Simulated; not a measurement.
## Notes on SrAgAs

```xyz
6
Lattice="4.5956 0.0000 0.0000 -2.2978 3.9799 0.0000 0.0000 0.0000 8.4128" Properties=species:S:1:pos:R:3 pbc="T T T"
Sr    0.0000    0.0000    0.0000
Sr    0.0000    0.0000    4.2064
Ag   -0.0002    2.6534    6.3096
Ag    2.2975    1.3265    2.1032
As   -0.0002    2.6534    2.1032
As    2.2975    1.3265    6.3096
```

The numbers come from plane-wave PAW DFT: PBE, no spin polarisation, 420 eV, 9×9×4 Γ-centred k points, fermi-dirac occupations (width 0.1 eV). Nothing was relaxed.

**Charges.** Bader charges in e: Sr +1.40, Ag -0.32, As -1.09. In the mean Sr gives up most and As takes most.
**Electronic structure.** It is a semimetal on this mesh, with about 0.033 states/eV a cell as the mean within 0.25 eV of the Fermi level, mostly As p (68 %) and Ag d (12 %).
**Stress.** The pressure is -0.5 GPa (compression positive), so with the atoms held at these fractions the cell would first shrink.
**Contacts.** Ag–As at 2.65 Å: least valence density 0.36 e/Å³ and ELF 0.34 there. Sr–Ag at 3.39 Å: least valence density 0.08 e/Å³ and ELF 0.07 there. Sr–As at 3.39 Å: least valence density 0.10 e/Å³ and ELF 0.08 there. Both are smooth PAW fields, read partly inside the augmentation spheres.

Origin: a database entry at a rescaled volume.

Cost: the run behind this (6 atoms in its input) needed 51 s of wall time on one thread (processor not recorded). The program was a development build.
